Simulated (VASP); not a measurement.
## LiCaAlF6: electric field gradients with r2SCAN

Crystal: LiCaAlF6.

```
CELL_PARAMETERS angstrom
5.08318 0.00000 0.00000
-2.54159 4.40216 0.00000
0.00000 0.00000 9.74956
ATOMIC_POSITIONS crystal
Li 0.33333 0.66667 0.25000
Li 0.66667 0.33333 0.75000
Ca 0.00000 0.00000 0.00000
Ca 0.00000 0.00000 0.50000
Al 0.66667 0.33333 0.25000
Al 0.33333 0.66667 0.75000
F 0.37582 0.03132 0.14313
F 0.62418 0.65551 0.64313
F 0.34449 0.96868 0.64313
F 0.03132 0.37582 0.64313
F 0.96868 0.62418 0.35687
F 0.96868 0.34449 0.14313
F 0.65551 0.62418 0.14313
F 0.65551 0.03132 0.35687
F 0.03132 0.65551 0.85687
F 0.37582 0.34449 0.35687
F 0.62418 0.96868 0.85687
F 0.34449 0.37582 0.85687
```

The cell comes from a database or a generator and needn't be the stable form of this composition.

```json
{
  "Program": "VASP 6.6.1",
  "Task": "electric field gradients",
  "Functional": "r2SCAN",
  "Potentials or basis": "VASP PAW PBE potentials, release 64 (Li_sv, Ca_sv, Al, F)",
  "Cutoff": "520 eV",
  "k mesh": "5 × 5 × 3",
  "Occupations": "fermi-dirac, width 0.02 eV",
  "Spin": "no spin polarisation",
  "Dipole correction": "no",
  "Further INCAR settings": "LREAL = Auto; ALGO = Normal; EDIFF = 1e-08; NBANDS = 73"
}
```

The largest force is 0.277 eV/Å. The band gap on the k mesh is 8.50 eV, indirect (least direct gap 8.53 eV).

Forces in eV/Å, atoms in the order of the input:
```
Li   0.000  0.000  0.000
Li   0.000  0.000  0.000
Ca   0.000  0.000  0.000
Ca   0.000  0.000  0.000
Al   0.000  0.000  0.000
Al   0.000  0.000  0.000
F    0.115  0.141  0.210
F   -0.179 -0.029  0.210
F    0.115 -0.141  0.210
F    0.065  0.170  0.210
F   -0.065 -0.170 -0.210
F   -0.179  0.029  0.210
F    0.065 -0.170  0.210
F   -0.115  0.141 -0.210
F    0.179 -0.029 -0.210
F    0.179  0.029 -0.210
F   -0.115 -0.141 -0.210
F   -0.065  0.170 -0.210
```

Levels at points of the mesh, in eV from the valence-band top:
| k point | band 56 | band 57 | band 58 | band 59 | band 60 | band 61 |
| --- | --- | --- | --- | --- | --- | --- |
| (0.00, 0.00, 0.00) | -0.16 | -0.03 | -0.03 | 8.50 | 10.10 | 10.12 |

Electric field gradients, principal values (V/Å²):
| atom | Vxx | Vyy | Vzz |
| --- | --- | --- | --- |
| 1 Li | 0.109 | 0.114 | -0.223 |
| 2 Li | 0.109 | 0.114 | -0.223 |
| 3 Ca | 5.012 | 5.014 | -10.027 |
| 4 Ca | 5.012 | 5.014 | -10.027 |
| 5 Al | -0.906 | -0.906 | 1.812 |
| 6 Al | -0.906 | -0.906 | 1.812 |
| 7 F | -16.845 | -45.753 | 62.598 |
| 8 F | -16.845 | -45.753 | 62.598 |
| 9 F | -16.848 | -45.751 | 62.599 |
| 10 F | -16.845 | -45.753 | 62.598 |
| 11 F | -16.845 | -45.753 | 62.598 |
| 12 F | -16.848 | -45.751 | 62.599 |
| 13 F | -16.845 | -45.753 | 62.598 |
| 14 F | -16.848 | -45.751 | 62.599 |
| 15 F | -16.848 | -45.751 | 62.599 |
| 16 F | -16.845 | -45.753 | 62.598 |
| 17 F | -16.845 | -45.753 | 62.598 |
| 18 F | -16.845 | -45.753 | 62.598 |

It took 14 min on 1 thread of Intel(R) Xeon(R) Platinum 8375C CPU @ 2.90GHz (Ice Lake) (shared host), peak memory 0.44 GiB.

Caveat: the PAW data sets were made with another functional, which shifts forces and pressure a little; an odd mesh through Γ misses points on the zone boundary, where band edges often lie. r2SCAN opens gaps a little over a GGA but as a rule still falls short of measured ones.
